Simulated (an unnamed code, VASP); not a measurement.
**One calculation of MgZn7O8, two programs**

INCAR

```
PREC = Accurate
ENCUT = 520
EDIFF = 1E-8
ISMEAR = -1
SIGMA = 0.02
LREAL = Auto
LASPH = T
NELM = 100
ALGO = Fast
ISIF = 2
LWAVE = F
LCHARG = F
GGA = PE
LEFG = T
NBANDS = 81
```

The input KPOINTS:

```
Automatic mesh
0
Gamma
  4 4 5
```

Contents of POSCAR:

```
MgZn7O8
1.0
    6.4903883133      0.0000000000      0.0000000000
   -3.2451941567      5.6208411598      0.0000000000
    0.0000000000      0.0000000000      5.2022117000
Mg Zn O
1 7 8
Direct
    0.0000000000      0.0000000000      0.4993885500
    0.4992161450      0.9984322900      0.4976126900
    0.1667224200      0.8332775800      0.0002922300
    0.6665551600      0.8332775800      0.0002922300
    0.0015677100      0.5007838550      0.4976126900
    0.4992161450      0.5007838550      0.4976126900
    0.1667224200      0.3334448400      0.0002922300
    0.6666666667      0.3333333333      0.9983388700
    0.0000000000      0.0000000000      0.8786582600
    0.6666666667      0.3333333333      0.3800683800
    0.0003723800      0.5001861900      0.8795683200
    0.4998138100      0.5001861900      0.8795683200
    0.4998138100      0.9996276200      0.8795683200
    0.1656674800      0.8343325200      0.3810435200
    0.6686650400      0.8343325200      0.3810435200
    0.1656674800      0.3313349600      0.3810435200
```

Input for the unnamed code:

```yaml
crystal:
  lattice:
    - [6.4903883133, 0.0, 0.0]
    - [-3.2451941567, 5.6208411598, 0.0]
    - [0.0, 0.0, 5.2022117]
  atoms:
    - { symbol: Mg, position: [0.0, 0.0, 0.49938855] }
    - { symbol: Zn, position: [0.499216145, 0.99843229, 0.49761269] }
    - { symbol: Zn, position: [0.16672242, 0.83327758, 0.00029223] }
    - { symbol: Zn, position: [0.66655516, 0.83327758, 0.00029223] }
    - { symbol: Zn, position: [0.00156771, 0.500783855, 0.49761269] }
    - { symbol: Zn, position: [0.499216145, 0.500783855, 0.49761269] }
    - { symbol: Zn, position: [0.16672242, 0.33344484, 0.00029223] }
    - { symbol: Zn, position: [0.6666666667, 0.3333333333, 0.99833887] }
    - { symbol: O, position: [0.0, 0.0, 0.87865826] }
    - { symbol: O, position: [0.6666666667, 0.3333333333, 0.38006838] }
    - { symbol: O, position: [0.00037238, 0.50018619, 0.87956832] }
    - { symbol: O, position: [0.49981381, 0.50018619, 0.87956832] }
    - { symbol: O, position: [0.49981381, 0.99962762, 0.87956832] }
    - { symbol: O, position: [0.16566748, 0.83433252, 0.38104352] }
    - { symbol: O, position: [0.66866504, 0.83433252, 0.38104352] }
    - { symbol: O, position: [0.16566748, 0.33133496, 0.38104352] }
kpoints:
  mp_grid: { grid: [4, 4, 5] }
scf:
  occupations: { method: fermi_dirac, width: 0.02 }
hamiltonian:
  xc: pbe
  pseudopotentials: { kind: paw }
output:
  forces: true
  stress: true
  populations: true
  efg:
    quadrupole_moments_barn: { Mg: 0.1994, Zn: 0.122, O: -0.02558 }
    contact_densities: true
```

The cell comes from a database or a generator and needn't be the stable form of this composition.

Alike in both runs: task electric field gradients; functional PBE; k mesh 4 × 4 × 5; occupations fermi-dirac, width 0.02 eV; no spin polarisation.

|  | VASP | unnamed code |
| --- | --- | --- |
| version | VASP 6.6.1 | unnamed code |
| potentials or method | VASP PAW PBE potentials, release 64 (Mg, Zn, O) | plane-wave PAW, scalar-relativistic |
| plane-wave cutoff (eV) | 520 | 420 |
| valence electrons in the cell | 134 | 142 |

VASP gave:

```
gap on the k mesh at the Fermi level (eV)                      : 1.08
pressure (GPa)                                                 : 5.9
largest component of the traceless stress (GPa)                : 0.15
rms of the force components (eV/Å)                             : 0.036
Vzz of the field gradient on the site that differs most (V/Å²) : -35.4
```

**Question.** Which values does the unnamed code return?

**Answer.** gap on the k mesh at the Fermi level (eV): 1.09; pressure (GPa): 5.1; largest component of the traceless stress (GPa): 0.17; rms of the force components (eV/Å): 0.015; Vzz of the field gradient on the site that differs most (V/Å²): -34.2.

Atom by atom the forces differ by 0.022 eV/Å (rms over components). The functional is the same, so the differences come from potentials, cutoffs and numerics. The two sets of potentials don't hold the same shells in valence.

How long it took:

|  | unnamed code | VASP |
| --- | --- | --- |
| wall time | 18 s | not given |
| run on | 1 thread | 1 core |
| processor | Intel Xeon 6975P-C (Granite Rapids) | AMD EPYC 9R45 (Zen 5) |
| launch command | `dft run input.yaml --threads 1 --pin off --max-ram 2560MiB --backend cpu --events-out ev --progress --plain --runs-dir out` | `mpirun -np 1 vasp_std > vasp.out` |

Each time is that of a single run on a shared host, so it is rough. A run may also have computed things that aren't shown. The unnamed code was a development build. These times show the scale of the cost.
